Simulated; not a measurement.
# MoSe2: band structure with revPBE

Aim: the band structure of MoSe2 with revPBE.

All numbers are computed with an electronic-structure code; they aren't measurements. Logs are shortened: lines on timing, memory, paths and dates and some standing lists are left out, and cuts for length are marked.

## 1. Starting point

The cell holds a slab with vacuum, 12 atoms: a = 3.321 Å, b = 3.321 Å, c = 36.044 Å, α = 90.00°, β = 90.00°, γ = 120.00°.

## 2. Band structure, revPBE

Input file input.yaml:

```yaml
crystal:
  lattice:
    - [3.3211509288, 0.0, 0.0]
    - [-1.6605754644, 2.8762010742, 0.0]
    - [0.0, 0.0, 36.0444960177]
  atoms:
    - { symbol: Mo, position: [0.3333333333, 0.6666666667, 0.09443561] }
    - { symbol: Mo, position: [0.3333333333, 0.6666666667, 0.71745769] }
    - { symbol: Mo, position: [0.6666666667, 0.3333333333, 0.28254231] }
    - { symbol: Mo, position: [0.6666666667, 0.3333333333, 0.90556439] }
    - { symbol: Se, position: [0.6666666667, 0.3333333333, 0.04853547] }
    - { symbol: Se, position: [0.6666666667, 0.3333333333, 0.67161691] }
    - { symbol: Se, position: [0.3333333333, 0.6666666667, 0.2366364] }
    - { symbol: Se, position: [0.3333333333, 0.6666666667, 0.85966561] }
    - { symbol: Se, position: [0.6666666667, 0.3333333333, 0.14033439] }
    - { symbol: Se, position: [0.6666666667, 0.3333333333, 0.7633636] }
    - { symbol: Se, position: [0.3333333333, 0.6666666667, 0.32838309] }
    - { symbol: Se, position: [0.3333333333, 0.6666666667, 0.95146453] }
hamiltonian:
  xc: revpbe
  pseudopotentials: { kind: paw }
kpoints:
  mp_grid: { grid: [9, 9, 1] }
  band_path:
    path:
      - [[0.0, 0.0, 0.0], [0.5, 0.0, 0.0], [0.3333333333, 0.3333333333, 0.0], [0.0, 0.0, 0.0], [0.0, 0.0, 0.5], [0.5, 0.0, 0.5], [0.3333333333, 0.3333333333, 0.5], [0.0, 0.0, 0.5]]
      - [[0.5, 0.0, 0.5], [0.5, 0.0, 0.0]]
      - [[0.3333333333, 0.3333333333, 0.0], [0.3333333333, 0.3333333333, 0.5]]
    npoints: 10
scf:
  occupations: { method: fermi_dirac, width: 0.05 }
  n_extra_bands: 30
output:
  forces: true
  stress: true
  eigenvalues: true
  fatbands: false
```

Potentials or basis: built-in PAW.

Run with:

```console
dft run input.yaml --threads 4 --pin off --max-ram 11264MiB --backend cpu --events-out ev --progress --plain --runs-dir out
```

The program printed:

```text
Warning: RAYON_NUM_THREADS=4 ignored (pool sized by the plan → 4); use --threads N
scf.n_extra_bands = 30 over 92 filled bands (N_el = 184.0): the run solves 122 bands
Engine: dft, aarch64-unknown-linux-gnu
Pseudopotentials: kind: paw
Pseudopotential: Mo, paw, valence charge 14, recommended cutoff 420 eV (normal), Mo.paw
Pseudopotential: Se, paw, valence charge 16, recommended cutoff 420 eV (normal), Se.paw
Functional definition: revPBE
  parameter kappa = 1.245
  parameter beta = 0.06672455060314922
  exchange = pbe_x(kappa = kappa, mu = beta*pi^2/3)
  correlation = pbe_c(beta = beta)
Crystal: 12 atoms, lattice volume = 344.308 Å³
Basis set: ecut = 420 eV, 6841 PW (Γ), exchange–correlation on 48×48×486 points (8 copies of the dense FFT grid, shifted against one another)
Bands: 122, of which v1, the nominal top of the filled ones, is band 92 counted from 1 (91 counted from 0)
Symmetry: 12 space group operations
Space group: P-3m1 (ITA 164), of the structure as read, at distance tolerance 7.0e-5 Å
k-points: 12 of 81
Non-local potential: Mo, projectors of the file, l = 0: 3, l = 1: 2, l = 2: 2, l = 3: 1
Non-local potential: Se, projectors of the file, l = 0: 2, l = 1: 2, l = 2: 3, l = 3: 1
PAW form: soft (Blöchl's): semilocal exchange-correlation on the pseudo side does not see the compensation charge
PAW frozen core: Mo, regenerated for the run's functional, and the local potential with it (the file was generated under x = pbe(κ = 0.804, μ = 0.2195149727645171), c = pbe(β = 0.06672455060314922))
PAW frozen core: Se, regenerated for the run's functional, and the local potential with it (the file was generated under x = pbe(κ = 0.804, μ = 0.2195149727645171), c = pbe(β = 0.06672455060314922))
PAW one-centre angular grid: Mo, 590 points (default); XC on 64 Gauss nodes
PAW one-centre angular grid: Se, 590 points (default); XC on 64 Gauss nodes
Initial density: superposition of atomic densities (neutral atoms: chi_scale 0, normalization atom), corrected by the library's trained network
Initial wavefunctions: pseudopotential atomic-orbital guess
Functional: x = revpbe(κ = 1.245, μ = 0.2195149727645171), c = pbe(β = 0.06672455060314922)
SCF iter   1: F=—  HF=-63639.051882 eV  |F-HF|=—  |Δ(HF+E_count)|=         —  Δρ=4.38e-3  dr2=1.39e-1  ethr=1.77e-3  ⟨swp⟩=6.4  Hψ=5706  notcnv=0  defer=84
preconditioner: auto → Resta (q_TF=auto, 2.458 Å⁻¹)  ε∞=3.9  [insulator: Δε(μ)=1.065 eV  Ē_g=10.031 eV  σ=0.050 eV  W_gap=1.00  n_scr=106 (ndim 8)  ℏωp=17.0 eV  f_vac=0.296  D(μ)=0.00/eV (n_scr^D=0)  ε∞_Penn≈3.9  vacuum switching on, ρ_ref=7.3e-3 e/Å³]
SCF iter   2: F=—  HF=-63639.064118 eV  |F-HF|=—  |Δ(HF+E_count)|=   1.22e-2  Δρ=2.81e-3  dr2=7.05e-2  ethr=7.56e-5  ⟨swp⟩=2.1  Hψ=2271  notcnv=0  defer=209
SCF iter   3: F=—  HF=-63639.062943 eV  |F-HF|=—  |Δ(HF+E_count)|=   1.17e-3  Δρ=1.87e-3  dr2=5.33e-3  ethr=3.83e-5  ⟨swp⟩=2.0  Hψ=1569  notcnv=0  defer=209
SCF iter   4: F=—  HF=-63639.070287 eV  |F-HF|=—  |Δ(HF+E_count)|=   7.34e-3  Δρ=3.11e-4  dr2=5.15e-4  ethr=2.90e-6  ⟨swp⟩=2.0  Hψ=1679  notcnv=0  defer=209
SCF iter   5: F=—  HF=-63639.070553 eV  |F-HF|=—  |Δ(HF+E_count)|=   2.66e-4  Δρ=1.44e-4  dr2=2.61e-4  ethr=2.80e-7  ⟨swp⟩=3.0  Hψ=2314  notcnv=0  defer=209
SCF iter   6: F=—  HF=-63639.070569 eV  |F-HF|=—  |Δ(HF+E_count)|=   1.58e-5  Δρ=6.90e-5  dr2=3.32e-5  ethr=1.42e-7  ⟨swp⟩=2.0  Hψ=1542  notcnv=0  defer=209
SCF iter   7: F=—  HF=-63639.070644 eV  |F-HF|=—  |Δ(HF+E_count)|=   7.51e-5  Δρ=2.66e-5  dr2=4.86e-6  ethr=1.81e-8  ⟨swp⟩=2.1  Hψ=1774  notcnv=0  defer=211
SCF iter   8: F=—  HF=-63639.070652 eV  |F-HF|=—  |Δ(HF+E_count)|=   7.72e-6  Δρ=1.23e-5  dr2=1.45e-6  ethr=2.64e-9  ⟨swp⟩=2.2  Hψ=1712  notcnv=0  defer=211
SCF iter   9: F=—  HF=-63639.070652 eV  |F-HF|=—  |Δ(HF+E_count)|=   2.12e-7  Δρ=4.50e-6  dr2=1.17e-7  ethr=7.87e-10  ⟨swp⟩=2.0  Hψ=1618  notcnv=0  defer=211
SCF iter  10: F=-63639.070652 eV  HF=-63639.070652 eV  |F-HF|=3.51e-8  |Δ(HF+E_count)|=   1.60e-7  Δρ=1.54e-6  dr2=7.09e-9  ethr=5.43e-11  ⟨swp⟩=13.5  Hψ=7503  notcnv=0
SCF 1 converged in 10 iterations: F = -63639.070652 eV  dr2 = 7.09e-9
NSCF: frozen V_eff on 93 k-points
SCF converged after 10 iterations
Free energy (F): -63639.070652 eV
Harris-Foulkes:  -63639.070652 eV  (|F-HF|=3.51e-8)
Internal energy: -63639.070651 eV  (E = F + TS)
E sigma→0 (E₀):  -63639.070651 eV
Entropy (-TS):   -0.000001 eV (-0.000 meV/atom)
Fermi energy:    7.735046 eV
--- Per-component energies (eV) ---
  E_band       = -4186.033890
  E_kinetic    = 2714.874767
  E_local      = -153400.921539  (includes V_loc(G=0)·N_el)
  E_nonlocal   = -4204.208353
  E_hartree    = 75610.212580
  E_xc         = -1571.732265
  E_vxc        = -1704.537357  (∫ρ·V_xc dr)
  E_paw        = -28146.664340  (= ΣΔE_a)
  E_vpaw       = 1188.346674  (= ΣTr[D̂ρ^β])
  E_aug_tail   = -0.004468  (compensation charges beyond the density's cutoff)
  E_ewald      = 45361.214757
  E_core_change = -1.841789  (= ΣΔE_core)
  E_smearing   = -0.000001  (= −TS)
  E_closure    = -0.000000  (closes the sum)
  Σ components = -63639.070652   (vs F -63639.070652, Δ=0.00e0)
--- Forces (eV/Å), atoms counted from 1 ---
  atom   1  Mo     0.00000000     0.00000000    -0.00191643
  atom   2  Mo     0.00000000     0.00000000     0.00831285
  atom   3  Mo    -0.00000000    -0.00000000    -0.00831285
  atom   4  Mo     0.00000000     0.00000000     0.00191643
  atom   5  Se    -0.00000000    -0.00000000    -0.26684980
  atom   6  Se    -0.00000000    -0.00000000    -0.39087594
  atom   7  Se    -0.00000000     0.00000000    -0.26330312
  atom   8  Se    -0.00000000     0.00000000    -0.26331688
  atom   9  Se     0.00000000    -0.00000000     0.26331688
  atom  10  Se     0.00000000    -0.00000000     0.26330312
  atom  11  Se     0.00000000     0.00000000     0.39087594
  atom  12  Se     0.00000000     0.00000000     0.26684980
  max |Σ_I F_I| component: 3.89e-16 eV/Å
--- Stress (GPa, compression-positive) ---
        1.794807       0.000000      -0.000000
        0.000000       1.794807      -0.000000
       -0.000000      -0.000000       2.935892
  P = ⅓ Tr σ = 2.1752 GPa (21.752 kbar)
--- Band table (eV; the first three rows and the last of 12) ---
  k-point 0: bands = ["-53.8728", "-53.8728", "-53.8706", "-53.8706", "-40.3995", "-40.3995", "-40.3995", "-40.3995", "-40.3989", "-40.3989", "-40.3989", "-40.3989", "-40.3966", "-40.3966", "-40.3966", "-40.3966", "-40.3919", "-40.3919", "-40.3919", "-40.3919", "-40.3586", "-40.3586", "-40.3586", "-40.3586", "-40.3574", "-40.3574", "-40.3573", "-40.3573", "-40.3556", "-40.3556", "-40.3556", "-40.3556", "-40.3482", "-40.3482", "-40.3482", "-40.3482", "-40.3425", "-40.3425", "-40.3401", "-40.3400", "-40.3391", "-40.3391", "-40.3305", "-40.3305", "-28.0135", "-28.0135", "-28.0112", "-28.0112", "-27.8584", "-27.8584", "-27.8584", "-27.8584", "-27.8564", "-27.8564", "-27.8564", "-27.8564", "-7.2826", "-7.2480", "-7.2012", "-7.1671", "-6.2759", "-6.2159", "-6.1453", "-6.0989", "1.2633", "1.4247", "1.6511", "1.8371", "4.5439", "4.7642", "4.7642", "4.7659", "4.7659", "4.7683", "4.7683", "4.7703", "4.7703", "4.9158", "5.4228", "5.7484", "5.7484", "5.7543", "5.7543", "5.7615", "5.7615", "5.7662", "5.7662", "5.9156", "6.5439", "6.8373", "7.0724", "7.1946", "9.7791", "9.7791", "9.7885", "9.7885", "9.8019", "9.8019", "9.8086", "9.8086", "10.0154", "10.0154", "10.0450", "10.0450", "10.0764", "10.0764", "10.0946", "10.0946", "11.5619", "11.8595", "12.5073", "12.7730", "12.8026", "12.9960", "13.7373", "15.1346", "15.2326", "15.3773", "15.4218", "15.4224", "15.4794", "15.8468"]
  k-point 1: bands = ["-53.8704", "-53.8704", "-53.8681", "-53.8681", "-40.3994", "-40.3994", "-40.3990", "-40.3990", "-40.3989", "-40.3989", "-40.3984", "-40.3984", "-40.3966", "-40.3966", "-40.3961", "-40.3961", "-40.3919", "-40.3919", "-40.3914", "-40.3914", "-40.3587", "-40.3587", "-40.3586", "-40.3586", "-40.3576", "-40.3576", "-40.3574", "-40.3574", "-40.3557", "-40.3557", "-40.3557", "-40.3557", "-40.3484", "-40.3484", "-40.3483", "-40.3483", "-40.3423", "-40.3423", "-40.3399", "-40.3398", "-40.3389", "-40.3389", "-40.3303", "-40.3303", "-28.0072", "-28.0072", "-28.0050", "-28.0050", "-27.8871", "-27.8871", "-27.8851", "-27.8851", "-27.8649", "-27.8649", "-27.8629", "-27.8629", "-7.1192", "-7.0852", "-7.0391", "-7.0055", "-6.1845", "-6.1270", "-6.0598", "-6.0158", "1.4611", "1.6198", "1.8445", "2.0312", "4.2559", "4.3490", "4.3534", "4.3600", "4.3640", "4.5334", "4.8273", "4.9255", "4.9286", "4.9328", "4.9361", "5.0018", "5.4862", "5.4934", "5.5024", "5.5083", "5.8192", "5.8846", "6.0392", "6.2941", "6.5325", "6.7725", "6.9190", "6.9870", "9.3962", "9.4023", "9.4033", "9.4373", "9.4374", "9.5258", "9.5795", "9.6188", "9.7593", "9.7890", "9.8301", "9.8599", "10.0146", "10.0385", "10.0595", "10.0700", "11.8364", "12.1802", "13.2847", "13.5199", "13.5464", "13.7780", "14.0864", "15.3537", "15.4739", "15.8565", "15.9955", "16.2219", "16.3122", "16.4391"]
  k-point 2: bands = ["-53.8642", "-53.8642", "-53.8619", "-53.8619", "-40.3993", "-40.3993", "-40.3988", "-40.3988", "-40.3978", "-40.3978", "-40.3973", "-40.3973", "-40.3965", "-40.3965", "-40.3950", "-40.3950", "-40.3918", "-40.3918", "-40.3903", "-40.3903", "-40.3589", "-40.3588", "-40.3588", "-40.3588", "-40.3581", "-40.3581", "-40.3576", "-40.3575", "-40.3560", "-40.3560", "-40.3558", "-40.3558", "-40.3487", "-40.3487", "-40.3484", "-40.3484", "-40.3418", "-40.3417", "-40.3393", "-40.3392", "-40.3383", "-40.3383", "-40.3297", "-40.3297", "-27.9913", "-27.9913", "-27.9890", "-27.9890", "-27.9592", "-27.9591", "-27.9572", "-27.9572", "-27.8814", "-27.8814", "-27.8794", "-27.8794", "-6.6702", "-6.6385", "-6.5952", "-6.5637", "-5.9341", "-5.8840", "-5.8268", "-5.7901", "1.9265", "2.0674", "2.2713", "2.4442", "3.4476", "3.4613", "3.4853", "3.5207", "3.6486", "3.8149", "3.9622", "4.0395", "4.9453", "4.9544", "4.9662", "4.9743", "5.3495", "5.3575", "5.3675", "5.3743", "5.5557", "5.6693", "5.8507", "6.0364", "6.2796", "6.3391", "6.3718", "6.3819", "8.6947", "8.8141", "8.9782", "9.1528", "9.2682", "9.2974", "9.3022", "9.3457", "9.3753", "9.4683", "9.6165", "9.7194", "10.4432", "10.4841", "10.5306", "10.5600", "12.4851", "12.8108", "14.0532", "14.3051", "14.4339", "14.8199", "14.9732", "15.7445", "15.7599", "15.8214", "15.9569", "16.0193", "16.0793", "16.2302"]
  k-point 11: bands = ["-53.8493", "-53.8493", "-53.8470", "-53.8470", "-40.3976", "-40.3976", "-40.3970", "-40.3970", "-40.3964", "-40.3964", "-40.3964", "-40.3964", "-40.3945", "-40.3945", "-40.3941", "-40.3941", "-40.3896", "-40.3896", "-40.3894", "-40.3894", "-40.3601", "-40.3600", "-40.3592", "-40.3592", "-40.3585", "-40.3584", "-40.3579", "-40.3579", "-40.3569", "-40.3569", "-40.3562", "-40.3562", "-40.3494", "-40.3494", "-40.3488", "-40.3488", "-40.3405", "-40.3405", "-40.3379", "-40.3379", "-40.3370", "-40.3370", "-40.3284", "-40.3284", "-28.0417", "-28.0417", "-28.0399", "-28.0399", "-28.0095", "-28.0095", "-28.0075", "-28.0075", "-27.9529", "-27.9529", "-27.9506", "-27.9506", "-5.2595", "-5.2595", "-5.2537", "-5.2537", "-5.1341", "-5.1341", "-5.1265", "-5.1265", "1.9084", "1.9340", "1.9678", "1.9923", "2.4481", "2.4481", "2.4652", "2.4652", "2.9457", "2.9881", "3.0389", "3.0731", "3.4705", "3.4705", "3.5305", "3.5305", "4.0199", "4.0199", "4.0989", "4.0989", "4.8731", "4.8731", "4.9080", "4.9080", "6.9112", "6.9380", "6.9735", "6.9996", "8.3854", "8.3854", "8.3868", "8.3868", "9.3448", "9.5038", "9.7138", "9.8783", "10.0078", "10.0078", "10.0304", "10.0304", "11.2741", "11.2741", "11.3164", "11.3164", "13.0546", "13.3558", "13.7574", "13.9412", "13.9412", "14.0760", "14.0760", "14.1066", "15.9431", "15.9431", "16.2937", "16.2937", "16.9752", "17.0943"]
```

It took 44 s on 4 threads of Arm Neoverse V2, shared host; peak memory 2.3 GiB.

What came out:

```yaml
Free_energy: -63639.0707 eV
Largest_force: 0.391 eV/Å
Band_gap_on_the_k_mesh: 1.19 eV, indirect (least direct gap 1.39 eV)
Band_gap_along_the_path: 1.19 eV, indirect (least direct gap 1.39 eV)
```

Forces in eV/Å, atoms in the order of the input:
```
Mo   0.000  0.000 -0.002
Mo   0.000  0.000  0.008
Mo   0.000  0.000 -0.008
Mo   0.000  0.000  0.002
Se   0.000  0.000 -0.267
Se   0.000  0.000 -0.391
Se   0.000  0.000 -0.263
Se   0.000  0.000 -0.263
Se   0.000  0.000  0.263
Se   0.000  0.000  0.263
Se   0.000  0.000  0.391
Se   0.000  0.000  0.267
```

Stress tensor (GPa, compression positive):
```
1.79 0.00 0.00
0.00 1.79 0.00
0.00 0.00 2.94
```

Levels at the corners of the path, in eV from the valence-band top:
```
point  band 88  band 89  band 90  band 91  band 92  band 93  band 94  band 95  band 96  band 97
    Γ    -1.28    -0.65    -0.36    -0.12     0.00     2.58     2.58     2.59     2.59     2.61
    M    -0.94    -0.94    -0.92    -0.91    -0.91     1.61     1.62     1.63     1.64     1.98
    K    -2.29    -0.28    -0.26    -0.22    -0.20     1.19     1.19     1.19     1.19     2.15
    Γ    -1.28    -0.65    -0.36    -0.12     0.00     2.58     2.58     2.59     2.59     2.61
    A    -1.28    -0.65    -0.36    -0.12     0.00     2.58     2.58     2.59     2.59     2.61
    L    -0.94    -0.94    -0.92    -0.91    -0.91     1.61     1.62     1.63     1.64     1.98
    H    -2.29    -0.28    -0.26    -0.22    -0.20     1.19     1.19     1.19     1.19     2.15
    A    -1.28    -0.65    -0.36    -0.12     0.00     2.58     2.58     2.59     2.59     2.61
    L    -0.94    -0.94    -0.92    -0.91    -0.91     1.61     1.62     1.63     1.64     1.98
    M    -0.94    -0.94    -0.92    -0.91    -0.91     1.61     1.62     1.63     1.64     1.98
    K    -2.29    -0.28    -0.26    -0.22    -0.20     1.19     1.19     1.19     1.19     2.15
    H    -2.29    -0.28    -0.26    -0.22    -0.20     1.19     1.19     1.19     1.19     2.15
```

Caveat: the PAW data sets come from PBE, with cores solved anew for the run's functional, which leaves a small shift of forces and pressure.
